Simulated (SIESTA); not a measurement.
AgAu under changes of volume

One of the cells (17.756 Å³/atom); the others are scaled copies at fixed shape and fractional positions:

```
Au Ag
1.0
     1.46724    0.84711    4.76197
    -1.46724    0.84711    4.76197
     0.00000   -1.69422    4.76197
Au Ag
1 1
Cartesian
  0.0000 0.0000 7.1430
  0.0000 0.0000 0.0000
```

The cell comes from a database or a generator and needn't be the stable form of this composition.

| Item | Value |
| --- | --- |
| Program | SIESTA 5.4.2 |
| Functional | PBEsol |
| Potentials or basis | PseudoDojo 0.4 standard (PBEsol files) |
| Basis | DZP (energy shift 0.003 Ry; two zetas on semicore shells) |
| Grid cutoff | 800 Ry |
| Energy shift | 0.003 Ry |
| k mesh | 11 × 11 × 11 |
| Occupations | fermi-dirac, width 0.05 eV |
| Spin | no spin polarisation |

| volume (Å³/atom) | energy over the lowest point (meV/atom) | pressure (GPa) |
| --- | --- | --- |
| 16.364 | 7.89 | 5.2 |
| 16.712 | ? | ? |
| 17.060 | 0.00 | -1.4 |
| 17.756 | 16.74 | -6.1 |
| 18.104 | 32.41 | -8.3 |
| 18.453 | 52.35 | -10.0 |

**Question.** What does the run at 16.712 Å³/atom give?

**Answer.** Energy over the lowest point 0.37 meV/atom; pressure 1.8 GPa.

Worked out: A Birch-Murnaghan fit of order 3 (a polynomial in V^(-2/3)) to the other rows has its minimum at 16.91 Å³/atom with B0 = V·E''(V) = 145 GPa and B' = 5.4 at fixed shape and positions, which overstates the stiffness. It gives 0.46 meV/atom at 16.712 Å³/atom, against the run's 0.37, and -dE/dV = 1.7 GPa, against 1.8.

Energies are extrapolated to zero smearing.

Caveats: short orbitals over semicore shells can move pressures by several GPa; the basis of atomic orbitals isn't converged, which shifts pressures, moduli and gaps.

Cost: 6 timed runs behind this (PBEsol single point; inputs of 2 atoms) needed 1.9 to 2.4 min of wall time each (median 2.1 min), on one thread of Arm Neoverse V1. Launch command of the longest: `siesta < AgAu.fdf > AgAu.out 2>&1`. The hosts were shared, so the times are rough.
